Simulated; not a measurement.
# Al4C3: a short molecular-dynamics run

Aim: set Al4C3 (a database structure, 7 atoms, not relaxed) in motion for 30 steps of 3 fs under a Langevin thermostat at 1200 K, and see how temperature, energy and positions respond.

Method: DFT PBE, plane waves, PAW, scalar-relativistic, no spin polarisation.

## Step 1: The system as given

The cell holds 7 atoms (C3Al4): a = 3.353 Å, b = 3.353 Å, c = 8.607 Å, α = 78.77°, β = 101.23°, γ = 120.00°.

Coordinates:

```xyz
7
Lattice="3.3528 0.0000 0.0000 -1.6764 2.9036 0.0000 -1.6764 0.9679 8.3862" Properties=species:S:1:pos:R:3 pbc="T T T"
Al   -1.6764    2.9036    3.2203
Al    1.6764    0.9679    5.1659
C    -1.6764    2.9036    5.4594
C     1.6764    0.9679    2.9268
Al   -1.6764    2.9036    7.3715
Al    1.6764    0.9679    1.0147
C     0.0000    0.0000    0.0000
```

## Step 2: Dynamics

Input file input.yaml:

```yaml
crystal:
  lattice:
    - [3.35279952, -2.9e-07, -7.0e-08]
    - [-1.67639951, 2.9036097, 3.0e-08]
    - [-1.67639951, 0.96787, 8.38619703]
  atoms:
    - { symbol: Al, position: [0.128, 0.872, 0.384] }
    - { symbol: Al, position: [0.872, 0.128, 0.616] }
    - { symbol: C, position: [0.217, 0.783, 0.651] }
    - { symbol: C, position: [0.783, 0.217, 0.349] }
    - { symbol: Al, position: [0.293, 0.707, 0.879] }
    - { symbol: Al, position: [0.707, 0.293, 0.121] }
    - { symbol: C, position: [0.0, 0.0, 0.0] }
kpoints:
  mp_grid: { grid: [5, 5, 2] }
magnetization:
  spin_polarized: false
scf:
  occupations: { method: cold, width: 0.15 }
hamiltonian:
  pseudopotentials: { kind: paw }
  xc: pbe
basis:
  ecutwfc: 420
md:
  timestep: 3.0
  n_steps: 30
  ensemble: nvt_langevin
  temperature: 1200.0
  initial_velocities: maxwell_boltzmann
  seed: 427890
```

The run is started by

```bash
$ dft run input.yaml --threads 2 --pin off --max-ram 2560MiB --backend cpu --events-out ev --progress --plain --runs-dir out
```

Before running it: what results should come out? Wanted: temperature, first and last step; temperature, second half; potential energy, second half; mean square displacement, second half.

The runs gave:

| quantity | value |
| --- | --- |
| length | 30 steps of 3 fs |
| temperature, first and last step | 1029 and 889 K |
| temperature, second half | mean 979 K, from 586 to 1259 K |
| potential energy, second half | +116 meV/atom from the start |
| mean square displacement, second half | Al 0.027, C 0.026 Å² |

In words: Against a set 1200 K the second half averages 979 K with a spread of 202 K (in equilibrium 7 atoms would scatter by about 370 K, over a far longer run); 116 meV/atom has gone into potential energy, and a thermostat that acts over some 100 fs has not made it up in 90 fs. No atom gets farther than 0.24 Å from its start, with the drift of the whole removed, against a typical spacing of 1.9 Å. 90 fs on 7 atoms is far too short and small for converged averages.

Cost: the run behind this (7 atoms in its input) took 39 s of wall time on 2 threads of Arm Neoverse V2, with a peak memory of 0.33 GiB. The host was shared with other jobs. The program was a development build.
